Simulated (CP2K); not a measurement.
PtS: single point with PBE

The system is PtS.

```
Pt S
1.0
     3.49446    0.00000    0.00000
     0.00000    3.49446    0.00000
     0.00000    0.00000    6.11629
Pt S
2 2
Direct
  0.00000 0.50000 0.00000
  0.50000 0.00000 0.50000
  0.00000 0.00000 0.25000
  0.00000 0.00000 0.75000
```

The cell comes from a database or a generator and needn't be the stable form of this composition.

| Item | Value |
| --- | --- |
| Program | CP2K 2026.2 |
| Task | single point |
| Functional | PBE |
| Potentials or basis | POTENTIAL_UZH Pt GTH-PBE-q18, S GTH-PBE-q6; TZVP-MOLOPT-PBE-GTH basis |
| Density cutoff | 6123 eV |
| k mesh | 8 × 8 × 5 |
| Occupations | fermi-dirac, width 0.05 eV |
| Spin | no spin polarisation |
| SCF solver | diagonalisation with k points |
| Quickstep method | GPW |
| EPS_DEFAULT | 1.0E-10 |
| EPS_SCF | 1.0E-6 |
| MAX_SCF | 100 |
| SCF_GUESS | ATOMIC |
| k points reduced by the point group | yes |
| Mesh centred on Gamma | yes |
| CHOLESKY | OFF |
| EPS_EIGVAL | 1.0E-7 |
| MIXING METHOD | BROYDEN_MIXING |
| MIXING ALPHA | 0.4 |
| NBUFFER | 8 |
| NGRIDS | 4 |
| Basis sets | Pt TZVP-MOLOPT-PBE-GTH-q18, S TZVP-MOLOPT-PBE-GTH-q6 |
| Potentials | Pt GTH-PBE-q18 of POTENTIAL_UZH, S GTH-PBE-q6 of POTENTIAL_UZH |
| ADDED_MOS | [20] |
| MPI ranks | 2 |
| REL_CUTOFF (Ry) | 60 Ry |
| MIXING BETA (1/bohr) | 1.5 1/bohr |
| CUTOFF of the grids | 450 Ry |

| Property | Result |
| --- | --- |
| Pressure | 3.6 GPa |
| Band gap on the k mesh | 0.26 eV, direct |
| Mulliken charges | Pt +0.08; S -0.08 e |
| Hirshfeld charges | Pt +0.08; S -0.08 e |

Stress tensor (GPa, compression positive):
```
3.32 0.00 0.00
0.00 3.32 0.00
0.00 0.00 4.27
```

Levels at points of the mesh, in eV from the valence-band top:
| k point | band 21 | band 22 | band 23 | band 24 | band 25 | band 26 | band 27 | band 28 |
| --- | --- | --- | --- | --- | --- | --- | --- | --- |
| (0.00, 0.00, 0.00) | -2.18 | -1.96 | -1.85 | -1.71 | 3.26 | 3.26 | 3.49 | 5.27 |
| (0.00, 0.50, 0.00) | -2.13 | -1.03 | -0.50 | -0.44 | 1.29 | 2.46 | 2.60 | 4.94 |
| (0.50, 0.50, 0.00) | -2.45 | -1.91 | 0.00 | 0.00 | 0.26 | 1.31 | 4.04 | 5.79 |

It took 57 s on 2 MPI ranks on Arm Neoverse N1 (shared host).

Caveat: Mulliken charges move with the basis; spin-orbit coupling is left out, which moves the levels of the heavy elements; an odd mesh through Γ misses points on the zone boundary, where band edges often lie; the basis of atomic orbitals isn't converged, which shifts pressures, moduli and gaps.
